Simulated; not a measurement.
**TiRh: a sweep of LAPW's plane-wave cutoff**

Aim: hold TiRh and all else fixed and vary LAPW's plane-wave cutoff, to see how far energy and properties move.

Computed with an electronic-structure code (DFT, PBEsol, all-electron LAPW, scalar-relativistic, unless a step's input says otherwise).

### 1 The system as given

It takes space group Pm-3m (No. 221, cubic). Conventional cell: a = 3.115 Å, b = 3.115 Å, c = 3.115 Å, α = 90.00°, β = 90.00°, γ = 90.00°. Ti (site symmetry m-3m) is surrounded by 8 Rh at 2.70 Å. Rh (site symmetry m-3m) has 8 Ti at 2.70 Å as nearest neighbours.

As a file:

```
Ti Rh
1.0
     3.11520    0.00000    0.00000
     0.00000    3.11520    0.00000
     0.00000    0.00000    3.11520
Ti Rh
1 1
Cartesian
  1.5576 1.5576 1.5576
  0.0000 0.0000 0.0000
```

Structure from a Materials Project entry, not relaxed further.

Atoms are numbered in the order of the input: Ti1, Rh2.

### 2 With plane-wave cutoff typed as 120 eV

File input.yaml:

```yaml
crystal:
  lattice:
    - [3.115202, 0.0, 0.0]
    - [0.0, 3.115202, 0.0]
    - [0.0, 0.0, 3.115202]
  atoms:
    - { symbol: Ti, position: [0.5, 0.5, 0.5] }
    - { symbol: Rh, position: [0.0, 0.0, 0.0] }
kpoints:
  mp_grid: { grid: [11, 11, 11] }
scf:
  occupations: { method: fermi_dirac, width: 0.03 }
hamiltonian:
  xc: pbesol
  pseudopotentials: { kind: all_electron, lapw: { basis_error: 0.00025 } }
output:
  forces: true
  stress: true
  eigenvalues: true
basis:
  ecutwfc: 120
```

Launch:

```
dft run input.yaml --threads 1 --pin off --max-ram 2048MiB --backend cpu --events-out ev --progress --plain --runs-dir out
```

What it wrote, shortened:

```text
[...]
Pseudopotentials: kind: all_electron
Pseudopotential: Ti, LAPW, valence charge 12, Koelling and Harmon's equation, gaussian nucleus
Pseudopotential: Rh, LAPW, valence charge 27, Koelling and Harmon's equation, gaussian nucleus
Functional definition: PBEsol
[...]
Crystal: 2 atoms, lattice volume = 30.231 Å³
Basis set: ecut = 120.00000000000003 eV, 81 PW (Γ), exchange–correlation at level 2
Bands: 24, of which v1, the nominal top of the filled ones, is band 20 counted from 1 (19 counted from 0)
Symmetry: 48 space group operations
Space group: Pm-3m (ITA 221), of the structure as read, at distance tolerance 3.1e-5 Å
k-points: 56 of 1331
[...]
SCF iter   1: F=—  HF=-153333.110540 eV  |F-HF|=—  |Δ(HF+E_count)|=         —  Δρ=5.37e-2  dr2=1.05e0  ethr=2.70e-3  ⟨swp⟩=2.0  Hψ=9070  notcnv=0
[...]
the basis was enlarged: its passes take 800.5 KiB over the memory plan, 1 of 1 planned eigensolver slots
[...]
SCF iter   9: F=-153332.042056 eV  HF=-153332.042056 eV  |F-HF|=5.15e-9  |Δ(HF+E_count)|=   1.44e-7  Δρ=4.61e-6  dr2=3.97e-9  ethr=1.50e-9  ⟨swp⟩=2.0  Hψ=4026  notcnv=0
[...]
the basis misses lapw.basis_error, or isn't shown to meet it; the report's basis errors tell why
SCF converged after 9 iterations
Free energy (F): -153332.042056 eV
[...]
E sigma→0 (E₀):  -153332.036737 eV
Entropy (-TS):   -0.010639 eV (-5.319 meV/atom)
Fermi energy:    19.429656 eV
[...]
--- Forces (eV/Å), atoms counted from 1 ---
  atom   1  Ti     0.00000000    -0.00000000     0.00000000
  atom   2  Rh    -0.00000000     0.00000000     0.00000000
[...]
--- Stress (GPa, compression-positive) ---
       -7.504168      -0.000000       0.000000
       -0.000000      -7.504168       0.000000
        0.000000       0.000000      -7.504168
  P = ⅓ Tr σ = -7.5042 GPa (-75.042 kbar)
--- Band table (eV; the first three rows and the last of 56) ---
  k-point 0: bands = ["-277.6202", "-277.6202", "-277.6016", "-277.6016", "-277.6016", "-59.3869", "-37.9174", "-27.2692", "-27.2692", "-27.2692", "-14.1610", "-14.1610", "-14.1610", "11.9083", "14.2804", "14.2804", "17.1070", "17.1070", "17.1070", "20.2105", "20.2105", "21.8750", [...]
[...]
```

Wall time 8.2 s (1 thread, shared host).

This run gives: pressure -7.50 GPa; no gap.

### 3 With plane-wave cutoff typed as 260 eV

Edit input.yaml of step 2 so:

```diff
@@ -20,2 +20,2 @@
 basis:
-  ecutwfc: 120
+  ecutwfc: 260
```

Launch:

```
dft run input.yaml --threads 1 --pin off --max-ram 2048MiB --backend cpu --events-out ev --progress --plain --runs-dir out
```

What it wrote, shortened:

```text
[...]
Pseudopotentials: kind: all_electron
Pseudopotential: Ti, LAPW, valence charge 12, Koelling and Harmon's equation, gaussian nucleus
Pseudopotential: Rh, LAPW, valence charge 27, Koelling and Harmon's equation, gaussian nucleus
Functional definition: PBEsol
[...]
Crystal: 2 atoms, lattice volume = 30.231 Å³
Basis set: ecut = 260 eV, 257 PW (Γ), exchange–correlation at level 2
Bands: 24, of which v1, the nominal top of the filled ones, is band 20 counted from 1 (19 counted from 0)
Symmetry: 48 space group operations
Space group: Pm-3m (ITA 221), of the structure as read, at distance tolerance 3.1e-5 Å
k-points: 56 of 1331
[...]
SCF iter   1: F=—  HF=-153333.214708 eV  |F-HF|=—  |Δ(HF+E_count)|=         —  Δρ=5.43e-2  dr2=1.03e0  ethr=2.64e-3  ⟨swp⟩=2.0  Hψ=9072  notcnv=0
[...]
the basis was enlarged: its passes take 813.0 KiB over the memory plan, 1 of 1 planned eigensolver slots
[...]
SCF iter   9: F=-153332.157421 eV  HF=-153332.157421 eV  |F-HF|=1.75e-10  |Δ(HF+E_count)|=   9.87e-8  Δρ=4.21e-6  dr2=3.37e-9  ethr=1.07e-9  ⟨swp⟩=2.0  Hψ=4026  notcnv=0
[...]
SCF converged after 9 iterations
Free energy (F): -153332.157421 eV
[...]
E sigma→0 (E₀):  -153332.152110 eV
Entropy (-TS):   -0.010622 eV (-5.311 meV/atom)
Fermi energy:    19.422851 eV
[...]
--- Forces (eV/Å), atoms counted from 1 ---
  atom   1  Ti    -0.00000000    -0.00000000    -0.00000000
  atom   2  Rh    -0.00000000     0.00000000    -0.00000000
[...]
--- Stress (GPa, compression-positive) ---
       -8.130516      -0.000000       0.000000
       -0.000000      -8.130516       0.000000
        0.000000       0.000000      -8.130516
  P = ⅓ Tr σ = -8.1305 GPa (-81.305 kbar)
--- Band table (eV; the first three rows and the last of 56) ---
[... band rows left out ...]
[...]
```

Run time: 13 s. Hardware: 1 thread, shared host.

This run gives: pressure -8.13 GPa; no gap.

### 4 With plane-wave cutoff typed as 320 eV

Edit input.yaml of step 3 so:

```diff
@@ -20,2 +20,2 @@
 basis:
-  ecutwfc: 260
+  ecutwfc: 320
```

Launch:

```
dft run input.yaml --threads 1 --pin off --max-ram 2048MiB --backend cpu --events-out ev --progress --plain --runs-dir out
```

What it wrote, shortened:

```text
[...]
Pseudopotentials: kind: all_electron
Pseudopotential: Ti, LAPW, valence charge 12, Koelling and Harmon's equation, gaussian nucleus
Pseudopotential: Rh, LAPW, valence charge 27, Koelling and Harmon's equation, gaussian nucleus
Functional definition: PBEsol
[...]
Crystal: 2 atoms, lattice volume = 30.231 Å³
Basis set: ecut = 319.99999999999994 eV, 389 PW (Γ), exchange–correlation at level 2
Bands: 24, of which v1, the nominal top of the filled ones, is band 20 counted from 1 (19 counted from 0)
Symmetry: 48 space group operations
Space group: Pm-3m (ITA 221), of the structure as read, at distance tolerance 3.1e-5 Å
k-points: 56 of 1331
[...]
SCF iter   1: F=—  HF=-153333.214931 eV  |F-HF|=—  |Δ(HF+E_count)|=         —  Δρ=5.44e-2  dr2=1.03e0  ethr=2.64e-3  ⟨swp⟩=2.0  Hψ=9072  notcnv=0
[...]
the basis was enlarged: its passes take 352.5 KiB over the memory plan, 1 of 1 planned eigensolver slots
[...]
SCF iter   9: F=-153332.157696 eV  HF=-153332.157696 eV  |F-HF|=2.04e-10  |Δ(HF+E_count)|=   1.02e-7  Δρ=4.20e-6  dr2=3.26e-9  ethr=1.10e-9  ⟨swp⟩=2.0  Hψ=4026  notcnv=0
[...]
SCF converged after 9 iterations
Free energy (F): -153332.157696 eV
[...]
E sigma→0 (E₀):  -153332.152384 eV
Entropy (-TS):   -0.010622 eV (-5.311 meV/atom)
Fermi energy:    19.422840 eV
[...]
--- Forces (eV/Å), atoms counted from 1 ---
  atom   1  Ti    -0.00000000    -0.00000000     0.00000000
  atom   2  Rh    -0.00000000    -0.00000000     0.00000000
[...]
--- Stress (GPa, compression-positive) ---
       -8.131595       0.000000       0.000000
        0.000000      -8.131595       0.000000
        0.000000       0.000000      -8.131595
  P = ⅓ Tr σ = -8.1316 GPa (-81.316 kbar)
--- Band table (eV; the first three rows and the last of 56) ---
[... band rows left out ...]
[...]
```

Run time: 14 s. Hardware: 1 thread, shared host.

Result: pressure -8.13 GPa; no gap.

### 5 With plane-wave cutoff typed as 400 eV

Edit input.yaml of step 4 so:

```diff
@@ -20,2 +20,2 @@
 basis:
-  ecutwfc: 320
+  ecutwfc: 400
```

Launch:

```
dft run input.yaml --threads 1 --pin off --max-ram 2048MiB --backend cpu --events-out ev --progress --plain --runs-dir out
```

What it wrote, shortened:

```text
[...]
Pseudopotentials: kind: all_electron
Pseudopotential: Ti, LAPW, valence charge 12, Koelling and Harmon's equation, gaussian nucleus
Pseudopotential: Rh, LAPW, valence charge 27, Koelling and Harmon's equation, gaussian nucleus
Functional definition: PBEsol
[...]
Crystal: 2 atoms, lattice volume = 30.231 Å³
Basis set: ecut = 399.9999999999999 eV, 515 PW (Γ), exchange–correlation at level 2
Bands: 24, of which v1, the nominal top of the filled ones, is band 20 counted from 1 (19 counted from 0)
Symmetry: 48 space group operations
Space group: Pm-3m (ITA 221), of the structure as read, at distance tolerance 3.1e-5 Å
k-points: 56 of 1331
[...]
SCF iter   1: F=—  HF=-153333.214945 eV  |F-HF|=—  |Δ(HF+E_count)|=         —  Δρ=5.47e-2  dr2=1.03e0  ethr=2.64e-3  ⟨swp⟩=2.0  Hψ=9074  notcnv=0
[...]
the basis was enlarged: its passes take 351.9 KiB over the memory plan, 1 of 1 planned eigensolver slots
[...]
SCF iter   9: F=-153332.157725 eV  HF=-153332.157725 eV  |F-HF|=2.04e-10  |Δ(HF+E_count)|=   1.02e-7  Δρ=4.22e-6  dr2=3.26e-9  ethr=1.10e-9  ⟨swp⟩=2.0  Hψ=4026  notcnv=0
[...]
SCF converged after 9 iterations
Free energy (F): -153332.157725 eV
[...]
E sigma→0 (E₀):  -153332.152414 eV
Entropy (-TS):   -0.010622 eV (-5.311 meV/atom)
Fermi energy:    19.422839 eV
[...]
--- Forces (eV/Å), atoms counted from 1 ---
  atom   1  Ti    -0.00000000     0.00000000     0.00000000
  atom   2  Rh     0.00000000     0.00000000     0.00000000
[...]
--- Stress (GPa, compression-positive) ---
       -8.131676      -0.000000       0.000000
       -0.000000      -8.131676       0.000000
        0.000000       0.000000      -8.131676
  P = ⅓ Tr σ = -8.1317 GPa (-81.317 kbar)
--- Band table (eV; the first three rows and the last of 56) ---
[... band rows left out ...]
[...]
```

Wall time 18 s (1 thread, shared host).

Read from it: pressure -8.13 GPa; no gap.

### 6 All runs together

| cutoff (eV) | energy from the last row (meV/atom) | pressure (GPa) | SCF cycles, all passes | time |
| --- | --- | --- | --- | --- |
| 120 | 57.84 | -7.50 | 9 | 8.2 s |
| 260 | 0.15 | -8.13 | 9 | 13 s |
| 320 | 0.01 | -8.13 | 9 | 14 s |
| 400 | 0.00 | -8.13 | 9 | 18 s |

Energies are those extrapolated to zero smearing.

### 7 Outcome

| quantity | value |
| --- | --- |
| energy error of the loosest run (LAPW) | 57.8 meV/atom |
| within 1 meV/atom from | cutoff 260 eV |
| pressure, lowest to highest (LAPW) | -8.13 to -7.50 GPa |

What this shows: At the loosest setting in the table the energy misses the tightest run by 57.8 meV/atom; from cutoff 260 eV on, all lie within 1 meV/atom of it. The energy falls at every step, as a growing basis should make it. The pressure spans 0.63 GPa (LAPW). The tightest run took 18 s against 8.2 s for the loosest.
